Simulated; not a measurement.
# TlCl: convergence with basis error

Input of the first run (basis error 0.03 eV/atom); the others differ in this setting and in those tied to it:

Contents of input.yaml:

```yaml
crystal:
  lattice:
    - [3.834, 0.0, 0.0]
    - [0.0, 3.834, 0.0]
    - [0.0, 0.0, 3.834]
  atoms:
    - { symbol: Tl, position: [0.0, 0.0, 0.0] }
    - { symbol: Cl, position: [0.5, 0.5, 0.5] }
kpoints:
  mp_grid: { grid: [7, 7, 7] }
scf:
  occupations: { method: fermi_dirac, width: 0.05 }
hamiltonian:
  xc: lda
  pseudopotentials: { kind: all_electron, lapw: { basis_error: 0.03 } }
output:
  forces: true
  stress: true
  eigenvalues: true
```

Potentials or basis: all-electron LAPW, scalar-relativistic.

The run is started by

```sh
$ dft run input.yaml --threads 1 --pin off --max-ram 3072MiB --backend cpu --events-out ev --progress --plain --runs-dir out
```

Hardware: 1 thread of Intel(R) Xeon(R) Processor @ 2.50GHz (Skylake/Cascade Lake) (shared host).

**Question.** The values tried are 0.03 eV/atom, 0.01 eV/atom, 0.003 eV/atom, 0.001 eV/atom, 0.0003 eV/atom, 0.0001 eV/atom, loosest first. From which on does the energy stay within 1 meV/atom of the tightest run that finished?

**Answer.** From 0.003 eV/atom on.

| basis error | energy less the tightest run, at zero smearing (meV/atom) | SCF cycles | CPU time (s) | peak memory (GiB) |
| --- | --- | --- | --- | --- |
| 0.03 eV/atom | 6.33 | 9 | 5.9 | 0.24 |
| 0.01 eV/atom | 1.94 | 9 | 6.5 | 0.26 |
| 0.003 eV/atom | 0.54 | 9 | 7.5 | 0.26 |
| 0.001 eV/atom | 0.16 | 9 | 9.8 | 0.29 |
| 0.0003 eV/atom | 0.04 | 9 | 13 | 0.3 |
| 0.0001 eV/atom | 0.00 | 9 | 16 | 0.33 |

The tightest run that finished is the yardstick and may itself not be fully converged.

Caveat, for the tightest run too: spin-orbit coupling is left out, which as a rule narrows the gap of such compounds by several tenths of an eV; an odd mesh through Γ misses points on the zone boundary, where band edges often lie.

The runs don't all hold the same shells in valence.
